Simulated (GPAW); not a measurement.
Runs of GPAW 26.7.0 on MgO. Symmetry: Fm-3m, No. 225, cubic system. Conventional cell: a = 4.194 Å, b = 4.194 Å, c = 4.194 Å, α = 90.00°, β = 90.00°, γ = 90.00°. Around Mg (site symmetry m-3m) lie 6 O at 2.10 Å. Around O (site symmetry m-3m) lie 6 Mg at 2.10 Å. The cell is a database's computed one.

```csv
task,level,potentials or basis,cell,k mesh,cutoff (eV),smearing,eigensolver,optimizer,fmax,max steps,convergence,grid spacing,mesh quality,gap on the mesh (eV),pressure (GPa),relaxed volume (Å³/atom)
relaxation of cell and atoms,BLYP+D3(BJ),"PAW data sets generated in the run's folder for this functional, pw",relaxed,11 × 11 × 11,800,fermi-dirac 0.05 eV,davidson,FIRE,0.01 eV/Å,100,density=1e-05 forces=0.0001,-,not flagged,5.36,0.1,(d)
relaxation of cell and atoms,RPBE,"the program's PAW data sets (release 1.2.1) made for this functional, pw",relaxed,11 × 11 × 11,800,fermi-dirac 0.05 eV,-,BFGS,0.01 eV/Å,60,density=1e-05 forces=0.0001,-,not flagged,4.31,0.0,9.93
relaxation of cell and atoms,RPBE+D3(BJ),"the program's PAW data sets (release 1.2.1) made for this functional, pw",relaxed,11 × 11 × 11,800,fermi-dirac 0.05 eV,-,BFGS,0.02 eV/Å,60,density=1e-05 forces=0.0001,-,not flagged,5.84,-0.1,8.50
band structure,OLYP+D4,"PAW data sets generated in the run's folder for this functional, lcao:dzp",as given,11 × 11 × 11,-,fermi-dirac 0.05 eV,-,-,-,-,-,0.18 Å,not flagged,5.04,-,-
relaxation of cell and atoms,PBE,"GPAW PAW data sets (gpaw-data 1.2.1), pw",relaxed,11 × 11 × 11,800,fermi-dirac 0.05 eV,-,LBFGS,0.02 eV/Å,100,density=1e-05 forces=0.0001,-,not flagged,(a),0.2,9.61
band structure,PBE,"PAW data sets generated in the run's folder for this functional, pw",as given,9 × 9 × 9,800,fermi-dirac 0.05 eV,-,-,-,-,-,-,not flagged,(b),(c),-
```

Alike in all rows: no spin polarisation.

Q: Estimate the missing entries.

A: (a) 4.50; (b) 4.89; (c) 7.0; (d) 9.05.

Caveats: the real-space grid changes only in steps as the cell moves (some runs); an odd mesh through Γ misses points on the zone boundary, where band edges often lie (some runs); the real-space grid adds noise to forces (some runs); the basis of atomic orbitals isn't converged, which shifts pressures, moduli and gaps (some runs).

Not every run made on this cell is shown here.

Wall times with 2 atoms in the input: PBE cell relaxation, 20 s; PBE band structure, 25 s; RPBE cell relaxation, 27 s; RPBE+D3(BJ) cell relaxation, 38 s; BLYP+D3(BJ) cell relaxation, 75 s; OLYP+D4 band structure, 3.5 min. They ran on one thread of various Arm Neoverse and Intel Xeon processors. This isn't a like-for-like benchmark. The hosts were shared with other jobs, which can slow a run.
